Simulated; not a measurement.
## BiBrO: equation of state with PBEsol

BiBrO:

```
Bi Br O
1.0
     3.91600    0.00000    0.00000
     0.00000    3.91600    0.00000
     0.00000    0.00000    8.07700
Bi Br O
2 2 2
Direct
  0.50000 0.00000 0.84600
  0.00000 0.50000 0.15400
  0.50000 0.00000 0.34700
  0.00000 0.50000 0.65300
  0.50000 0.50000 0.00000
  0.00000 0.00000 0.00000
```

* Program: an electronic-structure code
* Task: equation of state
* Functional: PBEsol
* Potentials or basis: all-electron LAPW, scalar-relativistic
* Basis error allowed: 0.001 eV/atom
* k mesh: 7 × 7 × 4
* Occupations: fermi-dirac, width 0.05 eV
* Spin: no spin polarisation

| Property | Result |
| --- | --- |
| Equilibrium volume | 20.64 Å³/atom |
| Bulk modulus at fixed shape and positions | 90 GPa |
| Pressure derivative of the bulk modulus | 4.5 |

Energy against volume, from the lowest point:
```csv
volume (Å³/atom),energy (meV/atom)
19.405,23.26
19.818,9.94
20.231,2.39
20.644,0.00
21.056,2.23
21.469,8.60
21.882,18.67
```

All runs of the series together: 4 min on 4 threads of Arm Neoverse V1, on a shared host.

Caveat: the cell was scaled at fixed shape and fractional positions, which overstates the stiffness of a crystal with free parameters, most of all of layers and chains.
